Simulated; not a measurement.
## From the elastic tensor of SiO2 to moduli and sound speeds

Theory: DFT LDA, scalar-relativistic, plane waves, PAW. Plane waves to 420 eV; Γ-centred k mesh 6×6×6; fixed occupations. No spin polarisation.

Symmetry: Ima2, No. 46, orthorhombic system. Conventional cell: a = 9.783 Å, b = 8.536 Å, c = 5.090 Å, α = 90.00°, β = 90.00°, γ = 90.00°. Si (site symmetry 1) is surrounded by 4 O at 1.60 to 1.61 Å. O (site symmetry 1) has 2 Si at 1.61 Å as nearest neighbours. O (site symmetry m) is surrounded by 2 Si at 1.61 Å. O (site symmetry 2) is surrounded by 2 Si at 1.60 Å.

Relaxed-ion constants (GPa, on the Cartesian axes of the calculation):
C11 = 52.8, C12 = 48.8, C13 = -0.9, C22 = 66.8, C23 = -17.2, C33 = 56.9, C44 = 9.4, C55 = 18.9, C66 = 46.3 GPa; the others vanish.

Density 1.878 g/cm³; 12 atoms in 212.53 Å³.

The values that follow are for a polycrystal of randomly turned grains, by Hill's mean where one number stands. In a crystal this anisotropic the Voigt and Reuss bounds lie far apart, so Hill's mean and the sound speeds and Debye temperature from it are rough.

With S = C⁻¹: B_V = (C11+C22+C33+2(C12+C13+C23))/9, G_V = (C11+C22+C33−C12−C13−C23+3(C44+C55+C66))/15, 1/B_R = S11+S22+S33+2(S12+S13+S23), 15/G_R = 4(S11+S22+S33−S12−S13−S23)+3(S44+S55+S66); Hill is their mean. Then v_l = √((B+4G/3)/ρ), v_t = √(G/ρ), v_m = [(2/v_t³+1/v_l³)/3]^(−1/3) and Θ = (ħ/k_B)·v_m·(6π²n/V)^(1/3) for n atoms in the volume V; E = 9BG/(3B+G), ν = (3B−2G)/(2(3B+G)) and A^U = 5G_V/G_R + B_V/B_R − 6.

```json
{"Bulk modulus, Voigt / Reuss / Hill": "26.4 / 22.2 / 24.3 GPa", "Shear modulus, Voigt / Reuss / Hill": "24.6 / 11.1 / 17.9 GPa", "Young's modulus": "43 GPa", "Poisson ratio": "0.204", "Pugh ratio B/G": "1.36", "Universal anisotropy index": "6.27", "Longitudinal and transverse sound speeds": "5062 and 3086 m/s", "Debye temperature from the mean sound speed": "389 K"}
```

This form isn't the usual stable structure of the compound.

A run of the LDA elastic-constant calculation behind this (12 atoms in its input) needed 18 min (wall time) on 4 threads of AMD EPYC 7R43 (Zen 3), with a peak memory of 1.1 GiB. Launch command: `dft run input.yaml --threads 4 --pin off --max-ram 12288MiB --backend cpu --events-out ev --progress --plain --runs-dir out`. The host was shared, and the program was a development build.
